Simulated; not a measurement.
Solid CH3Cl: from lattice energy to sublimation

Computed with DFT PBE+D3(BJ), scalar-relativistic, plane waves, PAW.

Cutoff 420 eV; k points 6×6×4 on the computed 10-atom cell (Γ-centred); Gaussian smearing, width 0.02 eV; no spin polarisation.

```
H C Cl
1.0
     3.17525   -2.52649    0.00000
     3.17525    2.52649    0.00000
     0.00000    0.00000    7.50898
H C Cl
6 2 2
Direct
  0.42683 0.57317 0.13759
  0.57317 0.42683 0.63759
  0.50850 0.20757 0.99523
  0.79243 0.49150 0.99523
  0.49150 0.79243 0.49523
  0.20757 0.50850 0.49523
  0.62214 0.37786 0.07530
  0.37786 0.62214 0.57530
  0.86712 0.13288 0.24894
  0.13288 0.86712 0.74894
```

The relaxed cell holds 2 CH3Cl at 60.2 Å³ each. Per molecule the crystal lies 0.3546 eV below the molecule frozen in its crystal shape, and that shape lies 0.0008 eV above the relaxed free molecule.

Question: Put the lattice energy together, estimate the enthalpy of sublimation and the cohesive energy density, and say what binds the crystal.

Answer: E_latt = −0.3546 + 0.0008 = -0.3538 eV = -34.1 kJ/mol: the molecule pays 0.2 % of its binding as strain. For rigid molecules with classical lattice modes the gas has 3 RT of translation and rotation plus RT of pV, the crystal 6 RT in its lattice modes, so ΔH_sub ≈ −E_latt − 2RT = 34.1 − 5.0 = 29.1 kJ/mol at 298 K (a solid that melts lower is measured colder, with a smaller RT term). The cohesive energy density is −E_latt per molar volume, 34.1 kJ/mol / 36.3 cm³/mol = 941 MPa, and its root, 31 MPa^½, is the solid's counterpart of a solubility parameter (the liquid's is smaller). The D3 term adds -0.285 eV between molecules, 80 % of the binding at this geometry. The share depends on the functional that the correction is paired with. The Kohn–Sham gap is 6.19 eV in the free molecule, 6.16 eV in the molecule frozen in its crystal shape and 5.55 eV on the crystal's mesh. From the frozen molecule to the crystal it shows a narrowing, by band width and the neighbours' field; the polarisation that lowers true ionisation gaps in solids isn't in these levels.

Quantum lattice modes, thermal expansion and changes of the internal vibrations are left out, each worth up to a few kJ/mol.

Cost: 3 runs of about 2 core-minutes in all, on Arm Neoverse V1 (shared hosts).